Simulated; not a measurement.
A run on NaCaVO4

```yaml
crystal:
  lattice:
    - [2.93, -4.6275, 0.0]
    - [2.93, 4.6275, 0.0]
    - [0.0, 0.0, 7.124]
  atoms:
    - { symbol: Na, position: [0.5, 0.5, 0.0] }
    - { symbol: Na, position: [0.5, 0.5, 0.5] }
    - { symbol: Ca, position: [0.8186734688, 0.1813265312, 0.25] }
    - { symbol: Ca, position: [0.1813265312, 0.8186734688, 0.75] }
    - { symbol: V, position: [0.1439014753, 0.8560985247, 0.25] }
    - { symbol: V, position: [0.8560985247, 0.1439014753, 0.75] }
    - { symbol: O, position: [0.7489270741, 0.2510729259, 0.5546660881] }
    - { symbol: O, position: [0.2510729259, 0.7489270741, 0.0546660881] }
    - { symbol: O, position: [0.2510729259, 0.7489270741, 0.4453339119] }
    - { symbol: O, position: [0.7489270741, 0.2510729259, 0.9453339119] }
    - { symbol: O, position: [0.7978492204, 0.740631077, 0.25] }
    - { symbol: O, position: [0.2021507796, 0.259368923, 0.75] }
    - { symbol: O, position: [0.740631077, 0.7978492204, 0.75] }
    - { symbol: O, position: [0.259368923, 0.2021507796, 0.25] }
kpoints:
  mp_grid: { grid: [4, 4, 3] }
scf:
  occupations: { method: fermi_dirac, width: 0.02 }
  max_iter: 75
hamiltonian:
  xc: pbe
  pseudopotentials: { kind: paw }
output:
  forces: true
  stress: true
  populations: true
  efg:
    quadrupole_moments_barn: { Na: 0.104, Ca: -0.0408, V: -0.052, O: -0.02558 }
    contact_densities: true
magnetization:
  spin_polarized: "yes please"
```

```sh
dft run input.yaml --threads 1 --pin off --max-ram 2560MiB --backend cpu --events-out ev --progress --plain --runs-dir out
```

(1) What happens when this input is run?

## Answers

(1) The input was rejected before any iteration. The input holds a value of the wrong type. The program says:

```
Error: YAML parse error: error: line 37 column 19: invalid boolean (strict mode expects true/false)
  --> <input>:37:19
   |
35 |     contact_densities: true
36 | magnetization:
37 |   spin_polarized: "yes please"
   |                   ^ invalid boolean (strict mode expects true/false)
```

Against a sound input the change was `magnetization.spin_polarized`: not typed → yes please; `scf.max_iter`: not typed → 75.

With the sound settings the run converges and gives V_zz (10²¹ V/m²) Na -0.46 (η 0.64), Ca -5.02 (η 0.61), V 2.15 (η 0.23), O7 -1.22 (η 0.88), O11 -1.68 (η 0.74); a site carries the number of its first atom in the input. These hold for the positions as typed, which a relaxation reached. The database positions were far from equilibrium, so the relaxed structure may not be the compound's real one.
